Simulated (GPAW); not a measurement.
BiTe3:

```
CELL_PARAMETERS angstrom
2.15840 1.24615 8.29153
-2.15840 1.24615 8.29153
0.00000 -2.49230 8.29153
ATOMIC_POSITIONS crystal
Bi 0.60743 0.60743 0.60743
Te 0.19482 0.19482 0.19482
Te 0.02272 0.02272 0.02272
Te 0.77652 0.77652 0.77652
```

The cell comes from a database or a generator and needn't be the stable form of this composition.

Base run:

| Property | Result |
| --- | --- |
| Program | GPAW 26.7.0 |
| Functional | LDA |
| Potentials or basis | the program's PAW data sets (release 1.2.1) made for this functional |
| Cutoff | 450 eV |
| Basis | pw |
| k mesh | 6 × 6 × 6 |
| Occupations | fermi-dirac, width 0.05 eV |
| Spin | no spin polarisation |

Its results: band gap on the k mesh none (metal or under the smearing width); pressure -4.0 GPa; largest force 0.114 eV/Å.

The run is repeated on the same cell with these changes: functional from LDA to PBE; potentials or basis from the program's PAW data sets (release 1.2.1) made for this functional to GPAW PAW data sets (gpaw-data 1.2.1). What comes out?

Band gap on the k mesh none (metal or under the smearing width); pressure -0.5 GPa; largest force 0.070 eV/Å.

Caveats: the cutoff is short for stress and forces, so pressures can be off by a GPa or more; spin-orbit coupling is left out, which moves the levels of the heavy elements.

Not every run made on this cell is shown here.

Wall times with 4 atoms in the input: LDA single point, 1.8 min; PBE single point, 1.8 min. They ran on one thread of AMD EPYC 7R43 (Zen 3). This isn't a like-for-like benchmark. The hosts were shared with other jobs.
